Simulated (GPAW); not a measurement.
# ZrS (Fm-3m) in GPAW: a series of runs, part 3 of 3

GPAW 26.7.0. Earlier steps stand in the parts before.

**5. Single point, PBE**

run.py reads:

```python
from ase.dft.bandgap import bandgap
from ase.io import read, write
from ase.units import GPa
from gpaw import GPAW, PW

atoms = read('POSCAR')

calc = GPAW(mode=PW(600),
            xc='PBE',
            kpts={'size': (9, 9, 9), 'gamma': True},
            occupations={'name': 'methfessel-paxton', 'order': 0, 'width': 0.014},
            nbands=19,
            convergence={'density': 1e-05, 'energy': 1e-05},
            maxiter=150,
            txt='gpaw.txt')
atoms.calc = calc
energy = atoms.get_potential_energy()
forces = atoms.get_forces()
stress = atoms.get_stress()
calc.write('gs.gpw')
write('result.traj', atoms)
print(f'Energy: {energy:.6f} eV')
print('Forces (eV/A):')
print(forces.round(4))
print('Stress (GPa):', (stress / GPa).round(3))
print('Fermi level:', round(calc.get_fermi_level(), 4), 'eV')
print(f'Gap: {bandgap(calc)[0]:.4f} eV, direct: {bandgap(calc, direct=True)[0]:.4f} eV')
```

POSCAR reads:

```
ZrS
1.0
    0.0000000000      2.6250000000      2.6250000000
    2.6250000000      0.0000000000      2.6250000000
    2.6250000000      2.6250000000      0.0000000000
Zr S
1 1
Direct
    0.0000000000      0.0000000000      0.0000000000
    0.5000000000      0.5000000000      0.5000000000
```

Potentials or basis: GPAW PAW data sets (gpaw-data 1.2.1), pw.

Run with:

```bash
OMP_NUM_THREADS=1 python run.py
```

gpaw.txt:

```text
__  _  _
 | _ |_)|_||  |
 |__||  | ||/\| - 26.7.0

Input parameters:
  mode=PW(ecut=600.0),
  convergence={'density': 1e-05, 'energy': 1e-05},
  kpts=MonkhorstPack(size=(9, 9, 9), gamma=True),
  maxiter=150,
  nbands=19,
  occupations=Occupations(name='methfessel-paxton', order=0, width=0.014),
  xc=XC(name='PBE')

Diagonalizing LCAO Hamiltonian
Converting LCAO to pw mode

               S

       Zr

Atoms  # Å, Bohr magnetons
|   | symbol |        x |        y |        z |    initial magnetic moments |
|---|--------|----------|----------|----------|-----------------------------|
| 0 |     Zr | 0.000000 | 0.000000 | 0.000000 | ( 0.0000,  0.0000,  0.0000) |
| 1 |      S | 2.625000 | 2.625000 | 2.625000 | ( 0.0000,  0.0000,  0.0000) |

Unit cell  # Å
| periodic |        x |        y |        z |  lengths |    angles |
|----------|----------|----------|----------|----------|-----------|
|      yes | 0.000000 | 2.625000 | 2.625000 | 3.712311 | 60.000000 |
|      yes | 2.625000 | 0.000000 | 2.625000 | 3.712311 | 60.000000 |
|      yes | 2.625000 | 2.625000 | 0.000000 | 3.712311 | 60.000000 |

Number of symmetries: 48
Symmetry operations  # r_c * U_cc + t_c -> r_c
|    | kind |            matrix            |
|----|------|------------------------------|
|  0 |  σ   |  1, 0, 0,  1, 0,-1,  1,-1, 0 |
|  1 |  C2  |  1, 0, 0,  1,-1, 0,  1, 0,-1 |
|  2 |  E   |  1, 0, 0,  0, 1, 0,  0, 0, 1 |
|  3 |  σ   |  1, 0, 0,  0, 0, 1,  0, 1, 0 |
|  4 |  C4  |  1, 0,-1,  1, 0, 0,  1,-1, 0 |
|  5 |  S6  |  1, 0,-1,  1,-1, 0,  1, 0, 0 |
|  6 |  σ   |  1, 0,-1,  0, 1,-1,  0, 0,-1 |
|  7 |  C3  |  1, 0,-1,  0, 0,-1,  0, 1,-1 |
|  8 |  S6  |  1,-1, 0,  1, 0, 0,  1, 0,-1 |
|  9 |  C4  |  1,-1, 0,  1, 0,-1,  1, 0, 0 |
| 10 |  C3  |  1,-1, 0,  0,-1, 1,  0,-1, 0 |
| 11 |  σ   |  1,-1, 0,  0,-1, 0,  0,-1, 1 |
| 12 |  σ   |  0, 1, 0,  1, 0, 0,  0, 0, 1 |
| 13 |  C4  |  0, 1, 0,  0, 1,-1, -1, 1, 0 |
| 14 |  C3  |  0, 1, 0,  0, 0, 1,  1, 0, 0 |
| 15 |  S6  |  0, 1, 0, -1, 1, 0,  0, 1,-1 |
| 16 |  C2  |  0, 1,-1,  1, 0,-1,  0, 0,-1 |
| 17 |  σ   |  0, 1,-1,  0, 1, 0, -1, 1, 0 |
| 18 |  S4  |  0, 1,-1,  0, 0,-1,  1, 0,-1 |
| 19 |  C4  |  0, 1,-1, -1, 1, 0,  0, 1, 0 |
| 20 |  C3  |  0, 0, 1,  1, 0, 0,  0, 1, 0 |
| 21 |  σ   |  0, 0, 1,  0, 1, 0,  1, 0, 0 |
| 22 |  S6  |  0, 0, 1,  0,-1, 1, -1, 0, 1 |
| 23 |  C4  |  0, 0, 1, -1, 0, 1,  0,-1, 1 |
| 24 |  S4  |  0, 0,-1,  1, 0,-1,  0, 1,-1 |
| 25 |  C3  |  0, 0,-1,  0, 1,-1,  1, 0,-1 |
| 26 |  C2  |  0, 0,-1,  0,-1, 0, -1, 0, 0 |
| 27 |  S6  |  0, 0,-1, -1, 0, 0,  0,-1, 0 |
| 28 |  S4  |  0,-1, 1,  1,-1, 0,  0,-1, 0 |
| 29 |  C4  |  0,-1, 1,  0, 0, 1, -1, 0, 1 |
| 30 |  C2  |  0,-1, 1,  0,-1, 0,  1,-1, 0 |
| 31 |  σ   |  0,-1, 1, -1, 0, 1,  0, 0, 1 |
| 32 |  C3  |  0,-1, 0,  1,-1, 0,  0,-1, 1 |
[... 110 lines left out ...]
    Using partial waves for S as LCAO basis

Reference energy: -108751.191133  # eV

eigensolver:
  PPCG
  Converge bands: occupied
  niter=2

density mixing:
  MSR1-Mixer
  Pratt-step length: 0.05
  Maximum mixing coefficient: 0.75
  Old densities: 10
  SVD Regularization: 0.005
  Good broyden scale: 1.0
  Trust region scale: 1.0
  Backstep threshold: 4.0
  History deletion threshold: 6.0
  Fourier metric: weight=20.0, sigma=0.015

occupation numbers:
  Methfessel-Paxton:
    width: 0.0140  # eV
    order: 0

poisson solver:
  ecut: 4800.0  # eV

xc functional:
  name: PBE with 2 nearest neighbor stencil

convergence criteria:
- Maximum integral of absolute [dens]ity change: 1e-05 electrons / valence electron
- Maximum [total energy] change in last 3 cyles: 1e-05 eV / valence electron
- Maximum integral of absolute [eigenst]ate change: 4e-08 eV^2 / valence electron
maximum number of iterations: 150

SCF iterations
|iter     | |      energy | eigst |  dens |
|---------|-|-------------|-------|-------|
|iter:   1| |  -14.416451 | +0.33 |       |
|iter:   2| |  -14.398984 | -1.73 | -1.35 |
|iter:   3| |  -14.306724 | -1.90 | -1.39 |
|iter:   4| |  -14.310461 | -3.26 | -1.90 |
|iter:   5| |  -14.312153 | -3.77 | -2.20 |
|iter:   6| |  -14.312161 | -5.42 | -3.29 |
|iter:   7| |  -14.312162c| -6.80 | -4.06 |
|iter:   8| |  -14.312162c| -7.50c| -4.45 |
|iter:   9| |  -14.312162c| -9.15c| -5.83c|

Converged in 9 steps
Energy contributions relative to reference atoms: (reference = -108751.191133)

Energy contributions:
  Kinetic:           7.712659
  Coulomb:          -7.818738
  Zero:              0.384524
  External:          0.000000
  Xc:              -14.590371
  Entropy:          -0.000474
  Spinorbit:         0.000000
  ----------------------------
  Free energy:     -14.312399
  Extrapolated:    -14.312162

dipole moment: (-19.136472, -19.136472, -19.136472)  # |e|*Ang

Fermi level: 11.230
Eigenvalues  # (at kpt = [0.000, 0.000, 0.000])
| band index |      eig [eV] | occ [0-2] |
|------------|---------------|-----------|
|          0 |       -38.759 |     2.000 |
|        ... |               |           |
|          5 |         7.702 |     2.000 |
|          6 |         7.702 |     2.000 |
|          7 |         7.702 |     2.000 |
|          8 |         9.913 |     2.000 |
|          9 |         9.913 |     2.000 |
|         10 |         9.913 |     2.000 |
|         11 |        10.588 |     2.000 |
|         12 |        10.588 |     2.000 |
|         13 |        13.107 |     0.000 |
|         14 |        18.481 |     0.000 |
|         15 |        23.344 |     0.000 |
|         16 |        23.344 |     0.000 |
|         17 |        23.344 |     0.000 |
|         18 |        27.670 |     0.000 |

No gap
No difference between direct/indirect transitions

Forces  # eV/Ang
|        x |        y |        z |
|----------|----------|----------|
| -0.00000 | -0.00000 | -0.00000 |  # Zr   0
|  0.00000 | -0.00000 | -0.00000 |  # S    1

Stress tensor  # eV/Ang^3
|         x |         y |         z |
|-----------|-----------|-----------|
|  0.014599 | -0.000000 |  0.000000 |
| -0.000000 |  0.014599 | -0.000000 |
|  0.000000 | -0.000000 |  0.014599 |

# Writing to gs.gpw (mode='')
```

What came out:

```
Free energy            : -14.3124 eV
Pressure               : -2.3 GPa
Band gap on the k mesh : none (metal or under the smearing width)
```

**6. Single point, PBE**

Edit run.py of step 5 so:

```diff
@@ -10,3 +10,3 @@
             kpts={'size': (9, 9, 9), 'gamma': True},
-            occupations={'name': 'methfessel-paxton', 'order': 0, 'width': 0.014},
+            occupations={'name': 'methfessel-paxton', 'order': 0, 'width': 0.015},
             nbands=19,
```

POSCAR is that of step 5.

Potentials or basis: GPAW PAW data sets (gpaw-data 1.2.1), pw.

Run with:

```bash
OMP_NUM_THREADS=1 python run.py
```

gpaw.txt:

```text
__  _  _
 | _ |_)|_||  |
 |__||  | ||/\| - 26.7.0

Input parameters:
  mode=PW(ecut=600.0),
  convergence={'density': 1e-05, 'energy': 1e-05},
  kpts=MonkhorstPack(size=(9, 9, 9), gamma=True),
  maxiter=150,
  nbands=19,
  occupations=Occupations(name='methfessel-paxton', order=0, width=0.015),
  xc=XC(name='PBE')

Diagonalizing LCAO Hamiltonian
Converting LCAO to pw mode

               S

       Zr

Atoms  # Å, Bohr magnetons
|   | symbol |        x |        y |        z |    initial magnetic moments |
|---|--------|----------|----------|----------|-----------------------------|
| 0 |     Zr | 0.000000 | 0.000000 | 0.000000 | ( 0.0000,  0.0000,  0.0000) |
| 1 |      S | 2.625000 | 2.625000 | 2.625000 | ( 0.0000,  0.0000,  0.0000) |

Unit cell  # Å
| periodic |        x |        y |        z |  lengths |    angles |
|----------|----------|----------|----------|----------|-----------|
|      yes | 0.000000 | 2.625000 | 2.625000 | 3.712311 | 60.000000 |
|      yes | 2.625000 | 0.000000 | 2.625000 | 3.712311 | 60.000000 |
|      yes | 2.625000 | 2.625000 | 0.000000 | 3.712311 | 60.000000 |

Number of symmetries: 48
Symmetry operations  # r_c * U_cc + t_c -> r_c
|    | kind |            matrix            |
|----|------|------------------------------|
|  0 |  σ   |  1, 0, 0,  1, 0,-1,  1,-1, 0 |
|  1 |  C2  |  1, 0, 0,  1,-1, 0,  1, 0,-1 |
|  2 |  E   |  1, 0, 0,  0, 1, 0,  0, 0, 1 |
|  3 |  σ   |  1, 0, 0,  0, 0, 1,  0, 1, 0 |
|  4 |  C4  |  1, 0,-1,  1, 0, 0,  1,-1, 0 |
|  5 |  S6  |  1, 0,-1,  1,-1, 0,  1, 0, 0 |
|  6 |  σ   |  1, 0,-1,  0, 1,-1,  0, 0,-1 |
|  7 |  C3  |  1, 0,-1,  0, 0,-1,  0, 1,-1 |
|  8 |  S6  |  1,-1, 0,  1, 0, 0,  1, 0,-1 |
[... 175 lines left out ...]
|iter:   1| |  -14.416468 | +0.33 |       |
|iter:   2| |  -14.399000 | -1.73 | -1.35 |
|iter:   3| |  -14.306740 | -1.90 | -1.39 |
|iter:   4| |  -14.310478 | -3.26 | -1.90 |
|iter:   5| |  -14.312169 | -3.77 | -2.20 |
|iter:   6| |  -14.312178 | -5.42 | -3.29 |
|iter:   7| |  -14.312179c| -6.80 | -4.06 |
|iter:   8| |  -14.312179c| -7.50c| -4.45 |
|iter:   9| |  -14.312179c| -9.15c| -5.83c|

Converged in 9 steps
Energy contributions relative to reference atoms: (reference = -108751.191133)

Energy contributions:
  Kinetic:           7.712659
  Coulomb:          -7.818738
  Zero:              0.384524
  External:          0.000000
  Xc:              -14.590371
  Entropy:          -0.000508
  Spinorbit:         0.000000
  ----------------------------
  Free energy:     -14.312433
  Extrapolated:    -14.312179

dipole moment: (-19.136472, -19.136472, -19.136472)  # |e|*Ang

Fermi level: 11.230
Eigenvalues  # (at kpt = [0.000, 0.000, 0.000])
| band index |      eig [eV] | occ [0-2] |
|------------|---------------|-----------|
|          0 |       -38.759 |     2.000 |
|        ... |               |           |
|          5 |         7.702 |     2.000 |
|          6 |         7.702 |     2.000 |
|          7 |         7.702 |     2.000 |
|          8 |         9.913 |     2.000 |
|          9 |         9.913 |     2.000 |
|         10 |         9.913 |     2.000 |
|         11 |        10.588 |     2.000 |
|         12 |        10.588 |     2.000 |
|         13 |        13.107 |     0.000 |
|         14 |        18.481 |     0.000 |
|         15 |        23.344 |     0.000 |
|         16 |        23.344 |     0.000 |
|         17 |        23.344 |     0.000 |
|         18 |        27.670 |     0.000 |

No gap
No difference between direct/indirect transitions

Forces  # eV/Ang
|       x |        y |        z |
|---------|----------|----------|
| 0.00000 | -0.00000 | -0.00000 |  # Zr   0
| 0.00000 | -0.00000 | -0.00000 |  # S    1

Stress tensor  # eV/Ang^3
|         x |         y |        z |
|-----------|-----------|----------|
|  0.014599 | -0.000000 | 0.000000 |
| -0.000000 |  0.014599 | 0.000000 |
|  0.000000 |  0.000000 | 0.014599 |

# Writing to gs.gpw (mode='')
```

Results:

```
Free energy            : -14.3124 eV
Pressure               : -2.3 GPa
Band gap on the k mesh : none (metal or under the smearing width)
```

Levels at points of the mesh, in eV from the Fermi level:
| k point | band 7 | band 8 | band 9 | band 10 | band 11 | band 12 |
| --- | --- | --- | --- | --- | --- | --- |
| (0.00, 0.00, 0.00) | -3.53 | -3.53 | -1.32 | -1.32 | -1.32 | -0.64 |

**7. The runs side by side**

```tsv
task	level	potentials or basis	cell	smearing	eigensolver	optimizer	fmax	max steps	convergence	gap on the mesh (eV)	pressure (GPa)
relaxation of cell and atoms	BLYP	PAW data sets generated in the run's folder for this functional, pw	relaxed	fermi-dirac 0.05 eV	davidson	BFGS	0.02 eV/Å	100	density=1e-05 forces=0.0001	none	0.1
single point	PBE	GPAW PAW data sets (gpaw-data 1.2.1), pw	as given	gaussian 0.012 eV	-	-	-	-	-	none	-2.3
single point	PBE	GPAW PAW data sets (gpaw-data 1.2.1), pw	as given	gaussian 0.013 eV	-	-	-	-	-	none	-2.3
single point	PBE	GPAW PAW data sets (gpaw-data 1.2.1), pw	as given	gaussian 0.014 eV	-	-	-	-	-	none	-2.3
single point	PBE	GPAW PAW data sets (gpaw-data 1.2.1), pw	as given	gaussian 0.015 eV	-	-	-	-	-	none	-2.3
```

Alike in all rows: no spin polarisation; k mesh 9 × 9 × 9; cutoff (eV) 600.

Caveats: the real-space grid changes only in steps as the cell moves (some runs).

Absolute energies hang on the potentials; compare differences alone.
